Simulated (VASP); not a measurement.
Runs of VASP 6.6.1 on MgSe. Symmetry: I4mm, No. 107, tetragonal system. The conventional cell has a = 3.854 Å, b = 3.854 Å, c = 5.451 Å, α = 90.00°, β = 90.00°, γ = 90.00°. Around Mg (site symmetry 4mm) lie 5 Se at 2.43 to 2.74 Å. Se (site symmetry 4mm) is surrounded by 5 Mg at 2.43 to 2.74 Å. 

```csv
cell,gap on the mesh (eV),pressure (GPa),largest force (eV/Å)
"all Se atoms moved -0.300 Å, as atom 2 towards its neighbour atom 1 (Mg) at 2.725 Å",1.80,2.4,1.13
"all Se atoms moved +0.263 Å, as atom 2 towards its neighbour atom 1 (Mg) at 2.725 Å",1.79,1.8,(b)
"all Se atoms moved -0.150 Å, as atom 2 towards its neighbour atom 1 (Mg) at 2.725 Å",1.77,(a),0.42
"all Se atoms moved +0.188 Å, as atom 2 towards its neighbour atom 1 (Mg) at 2.725 Å",1.78,0.8,0.55
```

Alike in all rows: task single point; level PBEsol; potentials or basis VASP PAW PBE potentials, release 64 (Mg, Se); no spin polarisation; k mesh 8 × 8 × 8; cutoff (eV) 520; smearing gaussian 0.05 eV.

Problem. Estimate the missing entries.

Solution. (a) 0.5; (b) 0.91.

Caveats: the PAW data sets were made with another functional, which shifts forces and pressure a little.

A k mesh can miss the band edges, and the runs leave out spin-orbit coupling on Se.

Run times: 4 timed runs behind this (PBEsol single point; inputs of 2 atoms) needed 20 to 24 s of wall time each, on one MPI rank of Intel Xeon 6975P-C (Granite Rapids). Launch command: `mpirun -np 1 vasp_std > vasp.out`. The hosts were shared with other jobs, which can slow a run.
